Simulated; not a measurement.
# Pressure against volume: LuAu

```cif
data_structure
_symmetry_space_group_name_H-M 'Pm-3m'
_symmetry_Int_Tables_number 221
_cell_length_a 3.4966
_cell_length_b 3.4966
_cell_length_c 3.4966
_cell_angle_alpha 90.000
_cell_angle_beta 90.000
_cell_angle_gamma 90.000
_cell_volume 42.75
loop_
_atom_site_label
_atom_site_type_symbol
_atom_site_symmetry_multiplicity
_atom_site_Wyckoff_symbol
_atom_site_fract_x
_atom_site_fract_y
_atom_site_fract_z
_atom_site_occupancy
Lu1 Lu 1 b 0.50000 0.50000 0.50000 1
Au1 Au 1 a 0.00000 0.00000 0.00000 1
```

The runs use the primitive cell with vectors (3.497, 0.000, 0.000), (0.000, 3.497, 0.000), (0.000, 0.000, 3.497) Å, to which the k mesh refers.

It takes space group Pm-3m (No. 221, cubic). The conventional cell has a = 3.497 Å, b = 3.497 Å, c = 3.497 Å, α = 90.00°, β = 90.00°, γ = 90.00°. Lu (site symmetry m-3m) is surrounded by 8 Au at 3.03 Å. Au (site symmetry m-3m) has 8 Lu at 3.03 Å as nearest neighbours.

The cell is the one relaxed in the Materials Project (mp-11249), not relaxed further here; entries there can be hypothetical.

Spin–orbit coupling is left out, though it moves levels of the heavy atoms by tenths of an eV or more.

Levels of theory: DFT, PBE, all-electron LAPW, scalar-relativistic; DFT, PBE, PAW with the program's default frozen-core files, scalar-relativistic.

For LAPW: a Γ-centred 12×12×12 k mesh, Fermi–Dirac smearing of 0.05 eV, basis error target 0.5 meV/atom, no spin polarisation. PAW takes a cutoff of 420 eV at this cell. The runs share mesh, smearing and spin set-up. Plane-wave (PAW) pressures include the program's estimate of the Pulay term.

The cell above is scaled evenly, with fractional coordinates and shape held.

| V/V(cell) | V (Å³/atom) | P, LAPW (GPa) | P, PAW (GPa) |
| --- | --- | --- | --- |
| 0.9405 | 20.104 | 10.92 | 10.92 |
| 0.9800 | 20.948 | 5.50 | 5.49 |
| 1.0000 | 21.376 | 3.17 | 3.16 |
| 1.0200 | 21.803 | ? | ? |
| 1.0600 | 22.659 | -2.45 | -2.45 |

Task: Fill in the row V/V(cell) = 1.0200.

Result: P, LAPW (GPa) = 1.08, P, PAW (GPa) = 1.08.

Task: What do Birch–Murnaghan fits to the pressures give?

Result: LAPW: V0 = 22.05 Å³/atom, B0 = 95 GPa, B0′ = 4.7; PAW: V0 = 22.05 Å³/atom, B0 = 95 GPa, B0′ = 4.7.

PAW's V0 lies 0.00 % from the all-electron value and its B0 0.0 %. Symmetry fixes shape and coordinates here, so this is the relaxed modulus.

Timing: 10 timed runs behind this (inputs of 2 atoms) needed 7 to 70 s of wall time each (median 32 s), on one thread (processor not recorded). The program was a development build.
